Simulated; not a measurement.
The system is InTe.

```
Te In
1.0
     0.00000    3.08000    3.08000
     3.08000    0.00000    3.08000
     3.08000    3.08000    0.00000
Te In
1 1
Direct
  0.50000 0.50000 0.50000
  0.00000 0.00000 0.00000
```

Base run:

```yaml
Program: an electronic-structure code
Functional: PBE
Potentials_or_basis: built-in PAW
Cutoff: "420 eV (not typed: the program's choice for these potentials)"
k_mesh: 6 × 6 × 6
Occupations: fermi-dirac, width 0.05 eV
Spin: spin-orbit coupling, no magnetisation
```

Its results: band gap on the k mesh none (metal or under the smearing width); pressure 3.0 GPa.

Task: The run is repeated on the same cell with these changes: functional from PBE to LDA. What comes out?

Result: Band gap on the k mesh none (metal or under the smearing width); pressure -1.3 GPa.

LDA binds more tightly than PBE, so the same cell stands under less pressure.

Caveats: the PAW data sets come from PBE, with cores solved anew for the run's functional, which leaves a small shift of forces and pressure (some runs).

Wall time of the runs with 2 atoms in the input: LDA band structure with spin-orbit coupling, 21 s; PBE band structure with spin-orbit coupling, 21 s. They ran on 2 threads of Arm Neoverse V1. Each time covers all that its run computed. The hosts were shared, so the times are rough. The program was a development build.
